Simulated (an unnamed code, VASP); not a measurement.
## GeSe: VASP beside the unnamed code

Contents of INCAR:

```
SYSTEM = GeSe
  ALGO = Normal
  EDIFF = 1E-6
  EDIFFG = -0.05
  ENCUT = 600
  GGA = PE
  IBRION = 2
  ISIF = 3
  ISMEAR = 0
  LASPH = .True.
  LCHARG = .False.
  LREAL = .False.
  LWAVE = .False.
  NELM = 100
  NSW = 80
  PREC = Accurate
  SIGMA = 0.1
```

Contents of KPOINTS:

```
k-points
0
Gamma
  6 6 6
  0 0 0
```

The input POSCAR:

```
GeSe
1.0
    0.0000000000      2.8200771683      2.8200771683
    2.8200771683      0.0000000000      2.8200771683
    2.8200771683      2.8200771683      0.0000000000
Ge Se
1 1
Direct
    0.0000000000      0.0000000000      0.0000000000
    0.7500000000      0.7500000000      0.7500000000
```

Input for the unnamed code:

```yaml
crystal:
  lattice:
    - [0.0, 2.8200771683, 2.8200771683]
    - [2.8200771683, 0.0, 2.8200771683]
    - [2.8200771683, 2.8200771683, 0.0]
  atoms:
    - { symbol: Ge, position: [0.0, 0.0, 0.0] }
    - { symbol: Se, position: [0.75, 0.75, 0.75] }
basis:
  ecutwfc: 420
kpoints:
  mp_grid: { grid: [6, 6, 6] }
hamiltonian:
  xc: pbe
scf:
  occupations: { method: gaussian, width: 0.1 }
output:
  forces: true
  stress: true
  eigenvalues: true
relax:
  adjacent_minimum: "off"
  f_tol: 0.05
  max_steps: 60
  cell: { stress_tol: 0.5 }
```

Alike in both runs: task relaxation of cell and atoms; functional PBE; k mesh 6 × 6 × 6; occupations gaussian, width 0.1 eV; no spin polarisation.

|  | VASP | unnamed code |
| --- | --- | --- |
| version | VASP 6.6.1 | unnamed code |
| potentials or method | VASP PAW PBE potentials, release 64 (Ge_d, Se) | scalar-relativistic, plane waves, PAW |
| plane-wave cutoff (eV) | 600 | 420 |
| valence electrons in the cell | 20 | 30 |

The unnamed code gave:

| Property | Result |
| --- | --- |
| gap on the k mesh at the Fermi level, each at its own relaxed structure (eV) | 0.15 |
| relaxed volume (Å³/atom) | 31.94 |
| relaxed cell length with the largest relative difference (Å) | 4.487 |
| energy change over the relaxation (meV/atom) | -534 |

Q: Which values does VASP return?

A: gap on the k mesh at the Fermi level, each at its own relaxed structure (eV): 0.16; relaxed volume (Å³/atom): 32.02; relaxed cell length with the largest relative difference (Å): 4.491; energy change over the relaxation (meV/atom): -537.

The two sets of potentials don't hold the same shells in valence.

Caveats: the volume moved by over 15 %. Zero-point motion and thermal expansion aren't in these numbers. A k mesh can miss the band edges.
